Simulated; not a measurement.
**V: the effect of target pressure**

The system is V.

```xyz
1
Lattice="-1.5144 1.5144 1.5144 1.5144 -1.5144 1.5144 1.5144 1.5144 -1.5144" Properties=species:S:1:pos:R:3 pbc="T T T"
V     0.0000    0.0000    0.0000
```

Alike in all runs:

```yaml
Program: an electronic-structure code
Task: relaxation of cell and atoms
Functional: PBEsol
Potentials_or_basis: built-in PAW
Cutoff: "420 eV (not typed: the program's choice for these potentials)"
k_mesh: 12 × 12 × 12
Occupations: fermi-dirac, width 0.05 eV
Spin: collinear spin, ferromagnetic start
Starting_moments: "[2.0] μB"
```

Each run relaxes the cell or the atoms first.

| target pressure | relaxed volume (Å³/atom) |
| --- | --- |
| 0 GPa | ? |
| 2 GPa | 12.81 |
| 5 GPa | 12.62 |
| 10 GPa | 12.34 |
| 20 GPa | 11.84 |
| 30 GPa | 11.42 |

Task: What does the run with target pressure 0 GPa give?

Result: Relaxed volume 12.94 Å³/atom.

Worked out: In Murnaghan's law V^(-B') rises as a straight line in P. The other rows fit best with B' = 3.2, V0 = 12.94 Å³/atom and B0 = 196 GPa, which gives 12.94 Å³/atom at 0 GPa, against the run's 12.94.

Caveats: the plane-wave basis is chosen anew once the cell has moved, so the energies of steps on either side of that aren't comparable; the PAW data sets come from PBE, with cores solved anew for the run's functional, which leaves a small shift of forces and pressure; the starting moments weren't kept; the volume moved by over 15 % (some runs).

Runs at the PBE level aren't shown here.

Cost: 6 timed runs behind this (PBEsol cell relaxation) needed 5.3 to 6.5 s of wall time each (median 5.6 s), on 2 threads of Arm Neoverse V2. Launch command: `dft run input.yaml --threads 2 --pin off --max-ram 5632MiB --backend cpu --events-out ev --progress --plain --runs-dir out`. The hosts were shared, so the times are rough. The program was a development build.
